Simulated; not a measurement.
Cs4PbBr6: do the settings matter for the field gradients?

Cell: a refined structure from the COD.

Space group R-3c:H (No. 167); a = 13.7222, c = 17.2990 Å, γ = 120.00°.

```csv
site,Wyckoff,site symmetry,x,y,z
Cs1,18e,.2,0.0417,0.3333,0.5833
Cs7,6a,32,0.0000,0.0000,0.2500
Pb,6b,-3.,0.0000,0.0000,0.0000
Br,36f,1,0.3623,0.5031,0.5652
```

One atom of each set is listed; the run and its k-mesh use a cell of 22 atoms with edges of 9.80, 9.80, 9.80 Å.

Reference run. Level of theory: DFT, PBE, plane waves and PAW, scalar-relativistic, 420 eV cutoff, Γ-centred 3×3×3 k-points, Fermi–Dirac smearing 0.02 eV.

(1) The input is changed as follows: `basis.ecutrho_ratio`: not typed → 9. What happens to V_zz (10²¹ V/m²) and η?

Answers

(1) 

```tsv
site	V_zz reference	η reference	V_zz changed	η changed
Cs1	-3.15	0.16	-3.15	0.16
Cs7	-7.42	0.00	-7.42	0.00
Pb	-1.11	0.00	-1.11	0.00
Br	10.71	0.17	10.71	0.17
```

All printed values agree. SCF iterations: 6 and 6.

On the reference run: Spin–orbit coupling is left out, which by the program's warning shifts gradients at and beside heavy atoms such as Pb by some per cent, and by up to a factor of two.

Timing: of two timed runs behind this (inputs of 22 atoms), the shorter took 68 s of wall time and the longer 74 s, on one thread of Arm Neoverse V2. Launch command: `dft run input.yaml --threads 1 --pin off --max-ram 3072MiB --backend cpu --events-out ev --progress --plain --runs-dir out`. The hosts were shared, so the times are rough. The program was a development build.
